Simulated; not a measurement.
# TaP (I4_1md): a series of runs

The runs below take TaP through relaxation of cell and atoms, with revPBE+D3(BJ), revPBE+D4, BLYP+D3(BJ), BLYP+D4.

Everything below comes from runs of the program. Logs are shortened: lines on timing, memory, paths and dates and some standing lists are left out, and cuts for length are marked.

## 1. Starting point

The structure is tetragonal, space group I4_1md (No. 109). Conventional cell: a = 3.325 Å, b = 3.325 Å, c = 11.401 Å, α = 90.00°, β = 90.00°, γ = 90.00°. Ta (site symmetry 2mm) is surrounded by 6 P at 2.53 to 2.54 Å. Around P (site symmetry 2mm) lie 6 Ta at 2.53 to 2.54 Å.

The cell is a database's computed one.

## 2. Relaxation of cell and atoms, revPBE+D3(BJ)

input.yaml reads:

```yaml
crystal:
  lattice:
    - [-1.6624996, 1.6624996, 5.70069652]
    - [1.6624996, -1.6624996, 5.70069652]
    - [1.6624996, 1.6624996, -5.70069652]
  atoms:
    - { symbol: Ta, position: [0.74958442, 0.74958442, 0.0] }
    - { symbol: Ta, position: [0.49958442, 0.99958442, 0.5] }
    - { symbol: P, position: [0.16641757, 0.16641757, 0.0] }
    - { symbol: P, position: [0.91641757, 0.41641757, 0.5] }
hamiltonian:
  xc: revpbe
  pseudopotentials: { kind: paw }
  dispersion: d3bj
kpoints:
  mp_grid: { grid: [11, 11, 11] }
scf:
  occupations: { method: fermi_dirac, width: 0.05 }
output:
  forces: true
  stress: true
  write_density: true
  write_potential: true
  elf: true
  volumetric_format: npy
relax:
  f_tol: 0.01
  max_steps: 40
  cell: { stress_tol: 0.05 }
```

Potentials or basis: built-in PAW.

The run is started by

```console
$ dft run input.yaml --threads 2 --pin off --max-ram 5632MiB --backend cpu --events-out ev --progress --plain --runs-dir out
```

Standard output:

```text
Warning: RAYON_NUM_THREADS=2 ignored (pool sized by the plan → 2); use --threads N
basis.fft_grid_basis auto: the FFT boxes are laid along the combinations [[1, -1, 0], [0, 1, 0], [1, 0, 1]] of the cell's own vectors, 4.702, 6.167 and 3.325 Å long. The dense box has 32×45×24 points. Along the cell's own vectors, as sized, it would have 45×45×45, 2.64 times as many. Of the 8 symmetry operations that the crystal satisfies within crystal.symmetry.tolerance (time reversal apart; of a slab, those that keep its plane) the dense box along the cell's own vectors carries 8, and the one as laid loses 7 of those. basis.fft_grid_basis: typed keeps the cell's own vectors: state it where this run's energies or levels are differenced outside the engine with another run's, or held beside a run that keeps those vectors. Those combinations have planes normal to reciprocal vector 3, as the cell's own vectors have. Each planar average written beside output.write_density, output.write_potential has a row for each plane of the box: 24. The volumetric files lie along those combinations, not along the cell's own vectors: a cube or XSF file states them, and fields.json those of NumPy files.
Engine: dft, x86_64-unknown-linux-gnu
Pseudopotentials: kind: paw
Pseudopotential: Ta, paw, valence charge 13, recommended cutoff 420 eV (normal), Ta.paw
Pseudopotential: P, paw, valence charge 5, recommended cutoff 420 eV (normal), P.paw
Functional definition: revPBE
  parameter kappa = 1.245
  parameter beta = 0.06672455060314922
  exchange = pbe_x(kappa = kappa, mu = beta*pi^2/3)
  correlation = pbe_c(beta = beta)
Crystal: 4 atoms, lattice volume = 63.025 Å³
Basis set: ecut = 420 eV, 1215 PW (Γ), FFT grids on a1−a2, a2, a1+a3, exchange–correlation on 64×90×48 points (8 copies of the dense FFT grid, shifted against one another)
Bands: 22, of which v1, the nominal top of the filled ones, is band 18 counted from 1 (17 counted from 0)
Symmetry: 8 space group operations
Space group: I41md (ITA 109), of the structure as read, at distance tolerance 4.0e-5 Å
k-points: 126 of 1331 (time reversal used)
Non-local potential: Ta, projectors of the file, l = 0: 3, l = 1: 2, l = 2: 2, l = 3: 1
Non-local potential: P, projectors of the file, l = 0: 2, l = 1: 2, l = 2: 2
PAW form: soft (Blöchl's): semilocal exchange-correlation on the pseudo side does not see the compensation charge
PAW frozen core: Ta, regenerated for the run's functional, and the local potential with it (the file was generated under x = pbe(κ = 0.804, μ = 0.2195149727645171), c = pbe(β = 0.06672455060314922))
PAW frozen core: P, regenerated for the run's functional, and the local potential with it (the file was generated under x = pbe(κ = 0.804, μ = 0.2195149727645171), c = pbe(β = 0.06672455060314922))
PAW one-centre angular grid: Ta, 590 points (default); XC on 64 Gauss nodes
PAW one-centre angular grid: P, 110 points (default); XC on 64 Gauss nodes
Initial density: superposition of atomic densities (neutral atoms: chi_scale 0, normalization atom), corrected by the library's trained network
Initial wavefunctions: pseudopotential atomic-orbital guess
Functional: x = revpbe(κ = 1.245, μ = 0.2195149727645171), c = pbe(β = 0.06672455060314922)
SCF iter   1: F=—  HF=-21406.581039 eV  |F-HF|=—  |Δ(HF+E_count)|=         —  Δρ=7.84e-3  dr2=3.11e-2  ethr=1.77e-3  ⟨swp⟩=6.0  Hψ=14223  notcnv=0
preconditioner: auto → Kerker (q_TF=auto, 2.485 Å⁻¹)  [metal: Δε(μ)=0.064 eV  Ē_g=7.245 eV  σ=0.050 eV  W_gap=0.28  n_scr=12 (ndim 8)  ℏωp=20.9 eV  f_vac=0.000  D(μ)=0.47/eV (n_scr^D=2)]
SCF iter   2: F=—  HF=-21406.579669 eV  |F-HF|=—  |Δ(HF+E_count)|=   1.37e-3  Δρ=4.34e-3  dr2=7.76e-3  ethr=8.65e-5  ⟨swp⟩=1.1  Hψ=3802  notcnv=0
SCF iter   3: F=—  HF=-21406.580256 eV  |F-HF|=—  |Δ(HF+E_count)|=   5.87e-4  Δρ=7.89e-4  dr2=2.87e-4  ethr=2.15e-5  ⟨swp⟩=2.1  Hψ=3679  notcnv=0
SCF iter   4: F=—  HF=-21406.580282 eV  |F-HF|=—  |Δ(HF+E_count)|=   2.61e-5  Δρ=1.14e-4  dr2=8.94e-6  ethr=7.98e-7  ⟨swp⟩=2.2  Hψ=3971  notcnv=0
SCF iter   5: F=—  HF=-21406.580280 eV  |F-HF|=—  |Δ(HF+E_count)|=   1.81e-6  Δρ=1.80e-5  dr2=1.74e-7  ethr=2.48e-8  ⟨swp⟩=2.0  Hψ=3995  notcnv=0
SCF iter   6: F=-21406.580280 eV  HF=-21406.580280 eV  |F-HF|=2.22e-9  |Δ(HF+E_count)|=   5.00e-8  Δρ=3.23e-6  dr2=6.28e-9  ethr=2.78e-10  ⟨swp⟩=8.1  Hψ=17847  notcnv=0
SCF 1 converged in 6 iterations: F = -21406.580280 eV  dr2 = 6.28e-9
relax step   1: F+E_penalty+E_count = -21406.58028018 eV  Δ(F+E_penalty+E_count) = +0.000e0 eV  max|allowed force component| = 1.380e-2 eV/Å  Δτ_max = 0.0000 Å  P = -7.977 GPa  Ω = 63.025 Å³  (6 SCF iters, dr2 threshold 1.00e-7 eV, accepted)
Crystal: 4 atoms, lattice volume = 58.851 Å³
Basis set: ecut = 420 eV, 1175 PW (Γ), FFT grids on a1−a2, a2, a1+a3, exchange–correlation on 64×90×48 points (8 copies of the dense FFT grid, shifted against one another)
Initial density: handed on by an earlier stage of this run
Initial wavefunctions: those handed on with the density
iter 1 solved again at ethr=5.08e-5 eV; its pass at ethr=3.10e-3 eV (dr2=1.83e-2 eV) is discarded
SCF iter   1: F=—  HF=-21406.608468 eV  |F-HF|=—  |Δ(HF+E_count)|=         —  Δρ=4.74e-3  dr2=1.78e-2  ethr=5.08e-5  ⟨swp⟩=1.7  Hψ=17811  notcnv=0
preconditioner: auto → Kerker (q_TF=auto, 2.514 Å⁻¹)  [metal: Δε(μ)=0.099 eV  Ē_g=7.532 eV  σ=0.050 eV  W_gap=0.46  n_scr=12 (ndim 8)  ℏωp=21.6 eV  f_vac=0.000  D(μ)=0.41/eV (n_scr^D=0)]
SCF iter   2: F=—  HF=-21406.605438 eV  |F-HF|=—  |Δ(HF+E_count)|=   3.03e-3  Δρ=2.66e-3  dr2=5.56e-3  ethr=4.94e-5  ⟨swp⟩=1.9  Hψ=3434  notcnv=0
SCF iter   3: F=—  HF=-21406.603883 eV  |F-HF|=—  |Δ(HF+E_count)|=   1.55e-3  Δρ=4.99e-4  dr2=2.02e-4  ethr=1.55e-5  ⟨swp⟩=2.0  Hψ=3861  notcnv=0
SCF iter   4: F=—  HF=-21406.603866 eV  |F-HF|=—  |Δ(HF+E_count)|=   1.71e-5  Δρ=1.33e-4  dr2=1.06e-5  ethr=5.62e-7  ⟨swp⟩=2.0  Hψ=4024  notcnv=0
SCF iter   5: F=-21406.603867 eV  HF=-21406.603867 eV  |F-HF|=6.59e-8  |Δ(HF+E_count)|=   1.29e-6  Δρ=2.27e-5  dr2=3.42e-7  ethr=1.11e-9  ⟨swp⟩=8.0  Hψ=20217  notcnv=0
SCF 2 converged in 5 iterations: F = -21406.603867 eV  dr2 = 3.42e-7
relax step   2: F+E_penalty+E_count = -21406.60386698 eV  Δ(F+E_penalty+E_count) = -2.359e-2 eV  max|allowed force component| = 1.841e-2 eV/Å  Δτ_max = 0.0116 Å  P = +6.590 GPa  Ω = 58.851 Å³  energy of the carried Pulay correction = +1.351e-3 eV  (5 SCF iters, dr2 threshold 4.00e-7 eV, accepted)
Crystal: 4 atoms, lattice volume = 60.705 Å³
Basis set: ecut = 420 eV, 1207 PW (Γ), FFT grids on a1−a2, a2, a1+a3, exchange–correlation on 64×90×48 points (8 copies of the dense FFT grid, shifted against one another)
iter 1 solved again at ethr=1.79e-5 eV; its pass at ethr=3.10e-3 eV (dr2=6.45e-3 eV) is discarded
SCF iter   1: F=—  HF=-21406.646476 eV  |F-HF|=—  |Δ(HF+E_count)|=         —  Δρ=2.76e-3  dr2=6.21e-3  ethr=1.79e-5  ⟨swp⟩=1.8  Hψ=17545  notcnv=0
preconditioner: auto → Kerker (q_TF=auto, 2.501 Å⁻¹)  [metal: Δε(μ)=0.026 eV  Ē_g=7.419 eV  σ=0.050 eV  W_gap=0.13  n_scr=12 (ndim 8)  ℏωp=21.3 eV  f_vac=0.000  D(μ)=0.44/eV (n_scr^D=2)]
SCF iter   2: F=—  HF=-21406.645355 eV  |F-HF|=—  |Δ(HF+E_count)|=   1.12e-3  Δρ=1.56e-3  dr2=1.96e-3  ethr=1.72e-5  ⟨swp⟩=1.8  Hψ=3363  notcnv=0
SCF iter   3: F=—  HF=-21406.644791 eV  |F-HF|=—  |Δ(HF+E_count)|=   5.63e-4  Δρ=2.72e-4  dr2=6.12e-5  ethr=5.44e-6  ⟨swp⟩=2.0  Hψ=3863  notcnv=0
SCF iter   4: F=—  HF=-21406.644781 eV  |F-HF|=—  |Δ(HF+E_count)|=   1.01e-5  Δρ=7.60e-5  dr2=3.56e-6  ethr=1.70e-7  ⟨swp⟩=2.0  Hψ=4016  notcnv=0
SCF iter   5: F=-21406.644782 eV  HF=-21406.644782 eV  |F-HF|=1.59e-8  |Δ(HF+E_count)|=   4.95e-7  Δρ=1.28e-5  dr2=1.18e-7  ethr=1.11e-9  ⟨swp⟩=9.4  Hψ=20062  notcnv=0
SCF 3 converged in 5 iterations: F = -21406.644782 eV  dr2 = 1.18e-7
relax step   3: F+E_penalty+E_count = -21406.64478183 eV  Δ(F+E_penalty+E_count) = -4.091e-2 eV  max|allowed force component| = 5.343e-3 eV/Å  Δτ_max = 0.0076 Å  P = -0.347 GPa  Ω = 60.705 Å³  energy of the carried Pulay correction = +7.394e-4 eV  (5 SCF iters, dr2 threshold 4.00e-7 eV, accepted)
Crystal: 4 atoms, lattice volume = 60.606 Å³
iter 1 solved again at ethr=9.28e-8 eV; its pass at ethr=3.10e-3 eV (dr2=3.34e-5 eV) is discarded
SCF iter   1: F=—  HF=-21406.645053 eV  |F-HF|=—  |Δ(HF+E_count)|=         —  Δρ=2.34e-4  dr2=4.21e-5  ethr=9.28e-8  ⟨swp⟩=3.5  Hψ=17337  notcnv=0
preconditioner: auto → Kerker (q_TF=auto, 2.501 Å⁻¹)  [metal: Δε(μ)=0.011 eV  Ē_g=7.411 eV  σ=0.050 eV  W_gap=0.06  n_scr=12 (ndim 8)  ℏωp=21.3 eV  f_vac=0.000  D(μ)=0.45/eV (n_scr^D=2)]
SCF iter   2: F=—  HF=-21406.645041 eV  |F-HF|=—  |Δ(HF+E_count)|=   1.14e-5  Δρ=1.35e-4  dr2=1.42e-5  ethr=9.28e-8  ⟨swp⟩=1.8  Hψ=3474  notcnv=0
SCF iter   3: F=-21406.645037 eV  HF=-21406.645037 eV  |F-HF|=5.75e-8  |Δ(HF+E_count)|=   4.53e-6  Δρ=1.83e-5  dr2=2.23e-7  ethr=1.11e-9  ⟨swp⟩=7.9  Hψ=20363  notcnv=0
SCF 4 converged in 3 iterations: F = -21406.645037 eV  dr2 = 2.23e-7
relax step   4: F+E_penalty+E_count = -21406.64503670 eV  Δ(F+E_penalty+E_count) = -2.549e-4 eV  max|allowed force component| = 3.733e-3 eV/Å  Δτ_max = 0.0006 Å  P = -0.027 GPa  Ω = 60.606 Å³  energy of the carried Pulay correction = +7.715e-4 eV  (3 SCF iters, dr2 threshold 4.00e-7 eV, accepted)
Crystal: 4 atoms, lattice volume = 60.602 Å³
iter 1 solved again at ethr=2.30e-9 eV; its pass at ethr=3.10e-3 eV (dr2=8.29e-7 eV) is discarded
SCF iter   1: F=—  HF=-21406.645042 eV  |F-HF|=—  |Δ(HF+E_count)|=         —  Δρ=3.21e-5  dr2=8.88e-7  ethr=2.30e-9  ⟨swp⟩=3.0  Hψ=15912  notcnv=0
preconditioner: auto → Kerker (q_TF=auto, 2.501 Å⁻¹)  [metal: Δε(μ)=0.012 eV  Ē_g=7.412 eV  σ=0.050 eV  W_gap=0.06  n_scr=12 (ndim 8)  ℏωp=21.3 eV  f_vac=0.000  D(μ)=0.45/eV (n_scr^D=2)]
SCF iter   2: F=—  HF=-21406.645039 eV  |F-HF|=—  |Δ(HF+E_count)|=   2.94e-6  Δρ=2.01e-5  dr2=3.53e-7  ethr=2.30e-9  ⟨swp⟩=1.0  Hψ=2772  notcnv=0
SCF iter   3: F=-21406.645039 eV  HF=-21406.645039 eV  |F-HF|=6.11e-10  |Δ(HF+E_count)|=   1.07e-7  Δρ=2.72e-6  dr2=4.59e-9  ethr=1.91e-11  ⟨swp⟩=6.9  Hψ=18295  notcnv=0
SCF 5 converged in 3 iterations: F = -21406.645039 eV  dr2 = 4.59e-9
relax step   5: F+E_penalty+E_count = -21406.64503925 eV  Δ(F+E_penalty+E_count) = -2.552e-6 eV  max|allowed force component| = 2.775e-3 eV/Å  Δτ_max = 0.0002 Å  P = -0.010 GPa  Ω = 60.602 Å³  energy of the carried Pulay correction = +7.729e-4 eV  (3 SCF iters, dr2 threshold 6.87e-9 eV, accepted)
Initial wavefunctions: pseudopotential atomic-orbital guess (no wavefunctions were taken with the density)
iter 1 solved again at ethr=1.96e-8 eV; its pass at ethr=3.10e-3 eV (dr2=7.07e-6 eV) is discarded
SCF iter   1: F=—  HF=-21406.644377 eV  |F-HF|=—  |Δ(HF+E_count)|=         —  Δρ=6.19e-5  dr2=2.70e-7  ethr=1.96e-8  ⟨swp⟩=3.9  Hψ=23228  notcnv=0
SCF iter   2: F=—  HF=-21406.644375 eV  |F-HF|=—  |Δ(HF+E_count)|=   2.11e-6  Δρ=3.27e-5  dr2=7.69e-8  ethr=7.51e-10  ⟨swp⟩=2.5  Hψ=4646  notcnv=0
SCF iter   3: F=—  HF=-21406.644375 eV  |F-HF|=—  |Δ(HF+E_count)|=   1.45e-7  Δρ=1.29e-6  dr2=5.33e-10  ethr=2.14e-10  ⟨swp⟩=2.0  Hψ=5030  notcnv=0
SCF iter   4: F=-21406.644375 eV  HF=-21406.644375 eV  |F-HF|=1.46e-11  |Δ(HF+E_count)|=  1.38e-10  Δρ=2.07e-7  dr2=2.97e-11  ethr=1.00e-12  ⟨swp⟩=7.3  Hψ=14560  notcnv=0
SCF 6 converged in 4 iterations: F = -21406.644375 eV  dr2 = 2.97e-11
relax step   6: F+E_penalty+E_count = -21406.64437505 eV  Δ(F+E_penalty+E_count) = +6.642e-4 eV  max|allowed force component| = 2.800e-3 eV/Å  Δτ_max = 0.0000 Å  P = -0.022 GPa  Ω = 60.602 Å³  stress off target by 2.62e-2 GPa  SCF on the basis re-selected at this cell (its energy is not comparable with the rows above)  (4 SCF iters)
basis re-selected at this cell: Δ(F+E_penalty+E_count) = +6.642e-4 eV, ΔP = -0.013 GPa vs the last step (what re-selecting the basis moved, of the pressure what is left beyond the Pulay correction that the steps carried, after the strain that the cell walked since its last selection, with what the two solves' SCF thresholds leave and, on support functions, any second-order correction that the steps lacked; it is no measure of the basis error at this ecutwfc). This SCF's stress stands 2.62e-2 GPa from its target on what of the cell is left free (relax.cell.stress_tol is 5.00e-2 GPa) and its largest allowed force component is 2.80e-3 eV/Å (relax.f_tol is 1.00e-2 eV/Å): within both
SCF converged after 4 iterations
Free energy (F): -21406.644375 eV
Harris-Foulkes:  -21406.644375 eV  (|F-HF|=1.46e-11)
Internal energy: -21406.640632 eV  (E = F + TS)
E sigma→0 (E₀):  -21406.642504 eV
Entropy (-TS):   -0.003743 eV (-0.936 meV/atom)
Fermi energy:    16.808212 eV
--- Per-component energies (eV) ---
  E_band       = -181.923819
  E_kinetic    = 885.626558
  E_local      = -1357.521450  (includes V_loc(G=0)·N_el)
  E_nonlocal   = 95.270485
  E_hartree    = 486.960876
  E_xc         = -566.827282
  E_vxc        = -538.032008  (∫ρ·V_xc dr)
  E_paw        = -17955.084128  (= ΣΔE_a)
  E_vpaw       = -241.189380  (= ΣTr[D̂ρ^β])
  E_aug_tail   = 0.000318  (compensation charges beyond the density's cutoff)
  E_ewald      = -2990.327357
  E_disp       = -4.653249  (pairwise vdW)
  E_core_change = -0.085405  (= ΣΔE_core)
  E_smearing   = -0.003743  (= −TS)
  E_closure    = 0.000000  (closes the sum)
  Σ components = -21406.644375   (vs F -21406.644375, Δ=0.00e0)
--- Forces (eV/Å), atoms counted from 1 ---
  atom   1  Ta    -0.00000000    -0.00000000    -0.00279987
  atom   2  Ta     0.00000000     0.00000000    -0.00279987
  atom   3  P     -0.00000000     0.00000000     0.00280014
  atom   4  P      0.00000000     0.00000000     0.00280014
  max |Σ_I F_I| component: 5.39e-7 eV/Å
--- Stress (GPa, compression-positive) ---
       -0.020520       0.000000      -0.000000
        0.000000      -0.020520       0.000000
       -0.000000       0.000000      -0.026202
  P = ⅓ Tr σ = -0.0224 GPa (-0.224 kbar)
--- Band table (eV; the first three rows and the last of 126) ---
  k-point 0: bands = ["-51.0657", "-51.0454", "-17.8236", "-17.6404", "-17.6404", "-17.4877", "-17.4877", "-17.4270", "2.8615", "5.8475", "9.6152", "13.3274", "14.2049", "14.2049", "14.2257", "14.8188", "15.1560", "15.1560", "17.8566", "18.9126", "19.5750", "20.1740"]
  k-point 1: bands = ["-51.0640", "-51.0445", "-17.8131", "-17.6621", "-17.6563", "-17.5093", "-17.5037", "-17.4257", "3.1197", "5.9517", "9.7337", "12.9244", "13.9137", "13.9570", "13.9935", "14.6646", "15.2813", "15.5030", "17.4462", "18.2142", "19.6539", "19.8436"]
  k-point 2: bands = ["-51.0592", "-51.0422", "-17.7913", "-17.7178", "-17.6916", "-17.5608", "-17.5449", "-17.4295", "3.8297", "6.1559", "10.2060", "11.9786", "12.7320", "13.2743", "13.4954", "14.9125", "15.7922", "15.9779", "17.1388", "17.2556", "19.1880", "20.4533"]
  k-point 125: bands = ["-51.0551", "-51.0547", "-17.6806", "-17.6466", "-17.6286", "-17.6161", "-17.4955", "-17.4772", "4.1239", "4.1520", "12.0665", "12.1977", "13.1332", "13.4737", "13.7472", "14.1942", "15.5116", "16.0868", "17.9100", "18.8264", "19.3772", "19.8516"]
--- Relaxed structure (5 steps of the walk, 5 accepted, 1 SCFs on fresh bases) ---
  F+E_penalty+E_count = -21406.64437505 eV   max|allowed force component| = 2.800e-3 eV/Å   (the final SCF, on the basis selected at the relaxed cell)
  cell:  # Å, volume = 60.6019 Å³
    - [-1.6472320401648997, 1.6472320401648997, 5.583634892355943]
    - [1.6472320401648997, -1.6472320401648997, 5.583634892355943]
    - [1.6472320401648997, 1.6472320401648997, -5.583634892355943]
  atoms:
    - { symbol: Ta, position: [0.7492014128637982, 0.7492014128637982, 4.629512697512009e-33] }
    - { symbol: Ta, position: [0.4992014128637981, 0.9992014128637982, 0.49999999999999994] }
    - { symbol: P, position: [0.1668005771362016, 0.1668005771362016, -2.038819125605607e-34] }
    - { symbol: P, position: [0.9168005771362016, 0.4168005771362017, 0.49999999999999994] }
```

It took 25 s on 2 threads of Intel Xeon 6975P-C (Granite Rapids), shared host; peak memory 0.56 GiB.

What came out:

```yaml
Free_energy: -21406.6444 eV
Relaxed_volume: 15.15 Å³/atom
Relaxed_cell: a = 6.050 Å, b = 6.050 Å, c = 6.050 Å, α = 148.40°, β = 148.40°, γ = 45.29°
Space_group_after_relaxing_to_0.05_Å: I4_1md (No. 109)
Energy_gained_by_relaxing: 16.0 meV/atom
Ionic_steps: 6
Pressure_after_relaxing: 0.0 GPa
Band_gap_on_the_k_mesh: 0.01 eV, indirect (least direct gap 0.03 eV)
```

Forces in eV/Å, atoms in the order of the input:
```
Ta   0.000  0.000 -0.003
Ta   0.000  0.000 -0.003
P    0.000  0.000  0.003
P    0.000  0.000  0.003
```

The path:
| step | energy change (eV) | largest force (eV/Å) | volume (Å³) |
| --- | --- | --- | --- |
| 1 | 0.0000 | 0.0138 | 63.02 |
| 2 | -0.0236 | 0.0184 | 58.85 |
| 3 | -0.0645 | 0.0053 | 60.71 |
| 4 | -0.0648 | 0.0037 | 60.61 |
| 5 | -0.0648 | 0.0028 | 60.60 |
| 6 | -0.0641 | 0.0028 | 60.60 |

Final structure:
```cif
data_structure
_symmetry_space_group_name_H-M 'P 1'
_symmetry_Int_Tables_number 1
_cell_length_a 6.0501
_cell_length_b 6.0501
_cell_length_c 6.0501
_cell_angle_alpha 148.402
_cell_angle_beta 148.402
_cell_angle_gamma 45.293
_cell_volume 60.60
loop_
_atom_site_label
_atom_site_type_symbol
_atom_site_fract_x
_atom_site_fract_y
_atom_site_fract_z
_atom_site_occupancy
Ta1 Ta 0.74920 0.74920 0.00000 1
Ta2 Ta 0.49920 0.99920 0.50000 1
P1 P 0.16680 0.16680 0.00000 1
P2 P 0.91680 0.41680 0.50000 1
```

Caveat: odd divisions of the mesh miss points on the zone boundary, where band edges often lie, so the gap on the mesh can be too wide; the plane-wave basis is chosen anew once the cell has moved, so the energies of steps on either side of that aren't comparable; spin-orbit coupling is left out, which moves the levels of the heavy elements; the PAW data sets come from PBE, with cores solved anew for the run's functional, which leaves a small shift of forces and pressure. revPBE gaps usually lie below the measured ones, often by a third to a half.

## 3. Relaxation of cell and atoms, revPBE+D4

input.yaml: that of step 2 with these lines changed.

```diff
@@ -13,3 +13,3 @@
   pseudopotentials: { kind: paw }
-  dispersion: d3bj
+  dispersion: d4
 kpoints:
@@ -21,6 +21,2 @@
   stress: true
-  write_density: true
-  write_potential: true
-  elf: true
-  volumetric_format: npy
 relax:
```

Potentials or basis: built-in PAW.

The run is started by

```console
$ dft run input.yaml --threads 2 --pin off --max-ram 5632MiB --backend cpu --events-out ev --progress --plain --runs-dir out
```

Wall time 17 s (2 threads of Intel Xeon 6975P-C (Granite Rapids), shared host); peak memory 0.55 GiB.

It converged, with:

```yaml
Free_energy: -21404.8310 eV
Relaxed_volume: 15.51 Å³/atom
Relaxed_cell: a = 6.111 Å, b = 6.111 Å, c = 6.111 Å, α = 148.51°, β = 148.51°, γ = 45.13°
Space_group_after_relaxing_to_0.05_Å: I4_1md (No. 109)
Energy_gained_by_relaxing: 2.7 meV/atom
Ionic_steps: 5
Pressure_after_relaxing: 0.0 GPa
```

Forces on the atoms (eV/Å):
```
Ta   0.000  0.000  0.003
Ta   0.000  0.000  0.003
P    0.000  0.000 -0.003
P    0.000  0.000 -0.003
```

The path:
```tsv
step	energy change (eV)	largest force (eV/Å)	volume (Å³)
1	0.0000	0.0121	63.02
2	-0.0031	0.0300	61.31
3	-0.0109	0.0047	62.07
4	-0.0109	0.0026	62.05
5	-0.0106	0.0026	62.05
```

Final structure:
```yaml
crystal:
  lattice:
    - [-1.65799, 1.65799, 5.64313]
    - [1.65799, -1.65799, 5.64313]
    - [1.65799, 1.65799, -5.64313]
  atoms:
    - { symbol: Ta, position: [0.74934, 0.74934, 0.00000] }
    - { symbol: Ta, position: [0.49934, 0.99934, 0.50000] }
    - { symbol: P, position: [0.16667, 0.16667, 0.00000] }
    - { symbol: P, position: [0.91667, 0.41667, 0.50000] }
```

Caveat: the plane-wave basis is chosen anew once the cell has moved, so the energies of steps on either side of that aren't comparable; the PAW data sets come from PBE, with cores solved anew for the run's functional, which leaves a small shift of forces and pressure.

[end of part 1 of 2]
